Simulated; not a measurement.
**InRh: the effect of functional**

The system is InRh.

```xyz
2
Lattice="3.1308 0.0000 0.0000 0.0000 3.1308 0.0000 0.0000 0.0000 3.1308" Properties=species:S:1:pos:R:3 pbc="T T T"
In    1.5654    1.5654    1.5654
Rh    0.0000    0.0000    0.0000
```

The cell isn't the ideal one: volume scaled by 0.94.

Alike in all runs:

| Item | Value |
| --- | --- |
| Program | unnamed code |
| Task | single point |
| Potentials or basis | all-electron LAPW, scalar-relativistic |
| Cutoff | 275 eV (chosen from the basis error) |
| Basis error allowed | 0.001 eV/atom |
| k mesh | 8 × 8 × 8 |
| Occupations | fermi-dirac, width 0.05 eV |
| Spin | no spin polarisation |

Problem. One run gave: pressure 5.8 GPa. Which functional did it use?
A. PBEsol
B. r2SCAN
C. LDA

Solution. C.

```csv
functional,pressure (GPa)
LDA,5.8
PBEsol,11.1
r2SCAN,14.2
```

Run times: 3 timed runs behind this (inputs of 2 atoms) needed 11 to 20 s of wall time each, on one thread of Intel Xeon at 2.7 GHz. The hosts were shared, so the times are rough. The program was a development build.
